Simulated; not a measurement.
TiOF$_{2}$: pressure against volume

TiOF$_{2}$, P4/mmm, a = 3.904 Å, c = 3.664 Å. The structure is a Materials Project entry; whether it is the stable form wasn't checked. The program: r2SCAN, PAW, 500 eV, Γ-centred 8×8×8 mesh on 4 atoms, Gaussian smearing 0.02 eV; no spin polarisation. Shape and atoms are relaxed at each volume; pressure is positive in compression.

| V (Å³/atom) | P (GPa) |
| --- | --- |
| 13.121 | 10.01 |
| 13.540 | 4.59 |
| 13.959 | 0.02 |
| 14.378 | -3.84 |
| 14.796 | ? |

Question: Take V0 = 13.959 Å³/atom, count pressures from its P0 = 0.02 GPa, fit the third-order Birch–Murnaghan form to the other rows, and predict the missing pressure.

Answer: With the Eulerian strain f = ½[(V0/V)^(2/3) − 1] and y = (P − P0)/[3f(1 + 2f)^(5/2)], the form is the line y = B0 + 1.5 B0 (B0′ − 4) f. Rows (f, y): 0.02107, 142.5; 0.01026, 141.1; -0.00976, 138.5. Means f = 0.007190, y = 140.70; Σ(Δf)² = 0.0004894, ΣΔfΔy = 0.06350; the slope is their ratio. y = 139.8 + 129.8 f GPa, so B0 = 139.8 GPa and B0′ = 4 + 2 × (129.8)/(3 × 139.8) = 4.62. At V = 14.796, f = -0.01904, y = 137.33 and P = -7.10 GPa. The run gave -7.11 GPa, so the fit is 0.01 GPa too high, a small miss on the scale of the series. The form still works here, 33 % of the fitted range beyond its end.

Cost: 5 runs of about 3.6 core-minutes in all, on Arm Neoverse V2 (shared hosts).